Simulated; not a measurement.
This is a relaxation of cell and atoms with the program on a 7-atom cell of Pt3Te4 started from a crystallographic database; the level of theory is PBE-D3(BJ). The input holds the cell as the database lists it.

```yaml
crystal:
  lattice:
    - [1.994, 1.1512364368, 11.7966666667]
    - [-1.994, 1.1512364368, 11.7966666667]
    - [0.0, -2.3024728735, 11.7966666667]
  atoms:
    - { symbol: Te, position: [0.443, 0.443, 0.443] }
    - { symbol: Te, position: [0.557, 0.557, 0.557] }
    - { symbol: Te, position: [0.295, 0.295, 0.295] }
    - { symbol: Te, position: [0.705, 0.705, 0.705] }
    - { symbol: Pt, position: [0.0, 0.0, 0.0] }
    - { symbol: Pt, position: [0.146, 0.146, 0.146] }
    - { symbol: Pt, position: [0.854, 0.854, 0.854] }
kpoints:
  mp_grid: { grid: [6, 6, 6] }
hamiltonian:
  xc: pbe
  dispersion: d3bj
  pseudopotentials: { paw: { folder: soft_1 } }
scf:
  occupations: { method: fermi_dirac, width: 0.02 }
relax:
  f_tol: 0.005
  cell: {}
```

The trajectory has 7 recorded frames, each with positions in Å and forces in eV/Å. The last, and any step after a large change of cell, is solved on a basis re-selected at its cell; pressure is positive in compression.

Step 1: energy 0.0 meV/atom from step 1, largest force component 0.487 eV/Å, pressure -0.23 GPa
```xyz
7
Lattice="1.9940 1.1512 11.7967 -1.9940 1.1512 11.7967 0.0000 -2.3025 11.7967" Properties=species:S:1:pos:R:3:forces:R:3 pbc="T T T"
Te    0.0000    0.0000   15.6778    0.0000    0.0000    0.4868
Te    0.0000    0.0000   19.7122    0.0000    0.0000   -0.4868
Te    0.0000    0.0000   10.4400    0.0000    0.0000   -0.3428
Te    0.0000    0.0000   24.9500    0.0000    0.0000    0.3428
Pt    0.0000    0.0000    0.0000    0.0000    0.0000    0.0000
Pt    0.0000    0.0000    5.1669    0.0000    0.0000   -0.2777
Pt    0.0000    0.0000   30.2231    0.0000    0.0000    0.2777
```

Step 2 (rejected): energy +21.8 meV/atom from step 1, largest force component 1.083 eV/Å, pressure +0.78 GPa
```xyz
7
Lattice="2.0097 1.1603 11.6936 -2.0097 1.1603 11.6936 0.0000 -2.3206 11.6936" Properties=species:S:1:pos:R:3:forces:R:3 pbc="T T T"
Te    0.0000    0.0000   15.7321    0.0000    0.0000   -1.0832
Te    0.0000    0.0000   19.3486    0.0000    0.0000    1.0832
Te    0.0000    0.0000   10.2387    0.0000    0.0000    0.7260
Te    0.0000    0.0000   24.8420    0.0000    0.0000   -0.7260
Pt    0.0000    0.0000    0.0000    0.0000    0.0000    0.0000
Pt    0.0000    0.0000    5.1567    0.0000    0.0000   -0.0267
Pt    0.0000    0.0000   29.9240    0.0000    0.0000    0.0267
```

Question: How does the relaxation go on, and where does it end?

Answer:
Step 3: energy -5.2 meV/atom from step 1, largest force component 0.197 eV/Å, pressure +0.20 GPa
```xyz
7
Lattice="1.9997 1.1545 11.5949 -1.9997 1.1545 11.5949 0.0000 -2.3091 11.5949" Properties=species:S:1:pos:R:3:forces:R:3 pbc="T T T"
Te    0.0000    0.0000   15.4419    0.0000    0.0000    0.1327
Te    0.0000    0.0000   19.3427    0.0000    0.0000   -0.1327
Te    0.0000    0.0000   10.2031    0.0000    0.0000    0.1967
Te    0.0000    0.0000   24.5815    0.0000    0.0000   -0.1967
Pt    0.0000    0.0000    0.0000    0.0000    0.0000    0.0000
Pt    0.0000    0.0000    5.0722    0.0000    0.0000   -0.0443
Pt    0.0000    0.0000   29.7124    0.0000    0.0000    0.0443
```

Step 4: energy -6.4 meV/atom from step 1, largest force component 0.008 eV/Å, pressure -0.16 GPa
```xyz
7
Lattice="2.0048 1.1574 11.6729 -2.0048 1.1574 11.6729 0.0000 -2.3149 11.6729" Properties=species:S:1:pos:R:3:forces:R:3 pbc="T T T"
Te    0.0000    0.0000   15.5707    0.0000    0.0000    0.0047
Te    0.0000    0.0000   19.4481    0.0000    0.0000   -0.0047
Te    0.0000    0.0000   10.2969    0.0000    0.0000    0.0085
Te    0.0000    0.0000   24.7219    0.0000    0.0000   -0.0085
Pt    0.0000    0.0000    0.0000    0.0000    0.0000    0.0000
Pt    0.0000    0.0000    5.1095    0.0000    0.0000   -0.0013
Pt    0.0000    0.0000   29.9093    0.0000    0.0000    0.0013
```

Step 5: energy -6.4 meV/atom from step 1, largest force component 0.013 eV/Å, pressure +0.11 GPa
```xyz
7
Lattice="2.0018 1.1557 11.6842 -2.0018 1.1557 11.6842 0.0000 -2.3114 11.6842" Properties=species:S:1:pos:R:3:forces:R:3 pbc="T T T"
Te    0.0000    0.0000   15.5848    0.0000    0.0000   -0.0134
Te    0.0000    0.0000   19.4676    0.0000    0.0000    0.0134
Te    0.0000    0.0000   10.3066    0.0000    0.0000   -0.0075
Te    0.0000    0.0000   24.7459    0.0000    0.0000    0.0075
Pt    0.0000    0.0000    0.0000    0.0000    0.0000    0.0000
Pt    0.0000    0.0000    5.1139    0.0000    0.0000    0.0052
Pt    0.0000    0.0000   29.9386    0.0000    0.0000   -0.0052
```

Step 6: energy -6.4 meV/atom from step 1, largest force component 0.000 eV/Å, pressure 0.00 GPa
```xyz
7
Lattice="2.0031 1.1565 11.6750 -2.0031 1.1565 11.6750 0.0000 -2.3130 11.6750" Properties=species:S:1:pos:R:3:forces:R:3 pbc="T T T"
Te    0.0000    0.0000   15.5720    0.0000    0.0000    0.0001
Te    0.0000    0.0000   19.4530    0.0000    0.0000   -0.0001
Te    0.0000    0.0000   10.2983    0.0000    0.0000    0.0005
Te    0.0000    0.0000   24.7267    0.0000    0.0000   -0.0005
Pt    0.0000    0.0000    0.0000    0.0000    0.0000    0.0000
Pt    0.0000    0.0000    5.1100    0.0000    0.0000   -0.0003
Pt    0.0000    0.0000   29.9150    0.0000    0.0000    0.0003
```

Step 7: energy -6.4 meV/atom from step 1, largest force component 0.000 eV/Å, pressure 0.00 GPa
```xyz
7
Lattice="2.0031 1.1565 11.6750 -2.0031 1.1565 11.6750 0.0000 -2.3130 11.6750" Properties=species:S:1:pos:R:3:forces:R:3 pbc="T T T"
Te    0.0000    0.0000   15.5720    0.0000    0.0000    0.0001
Te    0.0000    0.0000   19.4530    0.0000    0.0000   -0.0001
Te    0.0000    0.0000   10.2983    0.0000    0.0000    0.0005
Te    0.0000    0.0000   24.7267    0.0000    0.0000   -0.0005
Pt    0.0000    0.0000    0.0000    0.0000    0.0000    0.0000
Pt    0.0000    0.0000    5.1100    0.0000    0.0000   -0.0002
Pt    0.0000    0.0000   29.9150    0.0000    0.0000    0.0002
```

In 6 steps the volume changed by -0.1 %; between the first SCF and the last, each on a basis chosen for its cell, the energy fell by 6.4 meV an atom. At the end: it is trigonal, R-3m (No. 166); conventional cell a = 4.006 Å, c = 35.025 Å, 23.18 Å³ an atom. Te has 3 Pt at 2.61 Å; Te has 3 Pt at 2.69 Å; Pt has 6 Te at 2.69 Å; Pt has 3 Te at 2.61 Å and 3 Pt at 2.73 Å.

Run as `dft run input.yaml --threads 4 --pin off --max-ram 7372MiB --backend cpu --events-out ev --progress --plain --runs-dir out`. It took 19 s on 4 threads of Intel(R) Xeon(R) 6975P-C (Granite Rapids), on a shared host, load about 0.6 per core; peak host memory 0.75 GiB.

Spin-unpolarised throughout; all numbers are computed.

Overlapping bands make a metal at that level, for which these meshes are coarse; small forces, stresses and energy differences are uncertain. A small overlap in a semilocal functional can be an artefact that a hybrid or GW lifts.

The PAW potentials are those of the set soft_1; totals can't be set beside those of other sets.
